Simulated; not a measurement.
Runs of the program on TiSi2. It takes space group Immm (No. 71, orthorhombic). Conventional cell: a = 2.946 Å, b = 3.424 Å, c = 8.424 Å, α = 90.00°, β = 90.00°, γ = 90.00°. Ti (site symmetry mmm) has 10 Si at 2.67 to 2.78 Å and 2 Ti at 2.95 Å as nearest neighbours. Around Si (site symmetry mm2) lie 7 Si at 2.63 to 2.95 Å and 5 Ti at 2.67 to 2.78 Å. The cell comes from a database or a generator and needn't be the stable form of this composition.

| task | level | potentials or basis | cutoff (eV) | basis error allowed | pressure (GPa) | V0 of scaled cells (Å³/atom) | B0 (GPa) | largest force (eV/Å) |
| --- | --- | --- | --- | --- | --- | --- | --- | --- |
| equation of state | r2SCAN | all-electron LAPW, scalar-relativistic | - | 0.002 eV/atom | - | 13.93 | 147 | - |
| band structure | PBEsol | all-electron LAPW, non-relativistic | 202 | 0.002 eV/atom | -3.5 | - | - | (a) |
| band structure | PBEsol | all-electron LAPW, scalar-relativistic | 202 | 0.002 eV/atom | -3.6 | - | - | 0.07 |
| equation of state | LDA | all-electron LAPW, scalar-relativistic | - | 0.002 eV/atom | - | 13.51 | (b) | - |
| band structure | PBEsol | all-electron PAW datasets made for the crystal | 260 | - | -3.6 | - | - | 0.07 |
| band structure | PBEsol | all-electron LAPW, inner shells corrected to Dirac's equation | 202 | 0.002 eV/atom | -3.6 | - | - | 0.07 |

Alike in all rows: no spin polarisation; cell as given; k mesh 12 × 12 × 12; smearing fermi-dirac 0.05 eV.

Estimate the missing entries.

(a) 0.05; (b) 155.

Caveats: the cell was scaled at fixed shape and fractional positions, which overstates the stiffness of a crystal with free parameters, most of all of layers and chains (some runs).

Not every run made on this cell is shown here.

Wall-clock times with 3 atoms in the input: PBEsol band structure (4 runs), 12 to 28 s each on 2 threads of Arm Neoverse V2; LDA equation of state, 3.1 min on 2 threads of AMD EPYC 7R43 (Zen 3); r2SCAN equation of state, 3.5 min on 2 threads of AMD EPYC 7R43 (Zen 3). This isn't a like-for-like benchmark. The hosts were shared with other jobs. The program was a development build.
